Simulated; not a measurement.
LiPt: relaxation of cell and atoms

All numbers below come from DFT, r2SCAN, PAW with the program's default frozen-core files, scalar-relativistic.

Command: `dft run input.yaml --threads 1 --pin off --max-ram 2048MiB --backend cpu --events-out ev --progress --plain --runs-dir out` The run took about 30 s on 1 thread of a shared machine.

```yaml
crystal:
  lattice:
    - [2.728, 0.0, 0.0]
    - [-1.364, 2.3625173015, 0.0]
    - [0.0, 0.0, 4.226]
  atoms:
    - { symbol: Li, position: [0.0, 0.0, 0.5] }
    - { symbol: Pt, position: [0.6666666667, 0.3333333333, 0.0] }
kpoints:
  mp_grid: { grid: [14, 14, 8] }
scf:
  occupations: { method: fermi_dirac, width: 0.05 }
hamiltonian:
  xc: r2scan
  pseudopotentials: { kind: paw }
output:
  forces: true
  stress: true
  efg: { contact_densities: true }
relax:
  f_tol: 0.005
  max_steps: 80
  cell: {}
```

Spin polarisation is left out, and whether a magnetic state lies lower isn't shown here.

Spin–orbit coupling is left out, though it moves levels of the heavy atoms by tenths of an eV or more.

The geometry is COD entry 1523302, unchecked; take it as a test cell.

The cutoff is 500 eV; energies and pressures of the walk include the program's estimate of the Pulay term. The PAW files were made with PBE; their cores are remade for this functional.

Each frame lists the cell vectors (Å), then Cartesian positions (Å); symmetry keeps all forces zero. Free energies count from the first step, -12743.2159 eV.

The walk took 4 evaluations in all; steps that aren't listed are left out.

Step 1: E = 0.0 meV, P = 0.36 GPa

```
cell 2.7280 0.0000 0.0000 -1.3640 2.3625 0.0000 0.0000 0.0000 4.2260
Li    0.0000    0.0000    2.1130
Pt    1.3640    0.7875    0.0000
```

Step 2: E = -0.9 meV, P = -1.05 GPa

```
cell 2.7482 0.0000 0.0000 -1.3741 2.3801 0.0000 0.0000 0.0000 4.1788
Li    0.0000    0.0000    2.0894
Pt    1.3741    0.7934    0.0000
```

Task: How does the relaxation end?

Result: It converges, with a = 2.738 Å, b = 2.738 Å, c = 4.185 Å, α = 90.00°, β = 90.00°, γ = 120.00° (conventional cell, space group P-6m2). The last solve (on a basis chosen afresh for the final cell, so its energy is not quite comparable) gives E = -1.9 meV, P = 0.00 GPa:
```
cell 2.7380 0.0000 0.0000 -1.3690 2.3711 0.0000 0.0000 0.0000 4.1851
Li    0.0000    0.0000    2.0926
Pt    1.3690    0.7904    0.0000
```
